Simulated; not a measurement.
# MoPt under changes of volume

One of the cells (15.605 Å³/atom); the others are scaled copies at fixed shape and fractional positions:

```
Pt Mo
1.0
     2.82147    0.00000    0.00000
    -1.41074    2.44347    0.00000
     0.00000    0.00000    4.52709
Pt Mo
1 1
Direct
  0.33333 0.66667 0.50000
  0.66667 0.33333 0.00000
```

The cell comes from a database or a generator and needn't be the stable form of this composition.

| Quantity | Value |
| --- | --- |
| Program | unnamed code |
| Functional | r2SCAN |
| Potentials or basis | built-in PAW |
| Cutoff | 500 eV (not typed: the program's choice for these potentials) |
| k mesh | 11 × 11 × 6 |
| Occupations | fermi-dirac, width 0.05 eV |
| Spin | no spin polarisation |

| volume (Å³/atom) | energy over the lowest point (meV/atom) | pressure (GPa) |
| --- | --- | --- |
| 14.669 | 19.44 | 11.7 |
| 14.981 | ? | ? |
| 15.293 | 0.00 | -1.2 |
| 15.605 | 7.68 | -6.5 |
| 15.917 | 25.26 | -11.3 |
| 16.230 | 51.60 | -15.6 |
| 16.542 | 85.74 | -19.3 |

Problem. What does the run at 14.981 Å³/atom give?

Solution. Energy over the lowest point 3.45 meV/atom; pressure 4.9 GPa.

Worked out: A Birch-Murnaghan fit of order 3 (a polynomial in V^(-2/3)) to the other rows has its minimum at 15.23 Å³/atom with B0 = V·E''(V) = 285 GPa and B' = 4.8 at fixed shape and positions, which overstates the stiffness. It gives 3.45 meV/atom at 14.981 Å³/atom, against the run's 3.45, and -dE/dV = 4.9 GPa, against 4.9.

Energies are extrapolated to zero smearing.

Caveats: the PAW data sets come from PBE, with cores solved anew for the run's functional, which leaves a small shift of forces and pressure.

Time and hardware: 7 timed runs behind this (r2SCAN single point; inputs of 2 atoms) needed 4.1 to 7.1 s of wall time each (median 5.8 s), on 2 threads of Intel Xeon at 2.7 GHz. Launch command: `dft run input.yaml --threads 2 --pin off --max-ram 5632MiB --backend cpu --events-out ev --progress --plain --runs-dir out`. The hosts were shared, so the times are rough. The program was a development build.
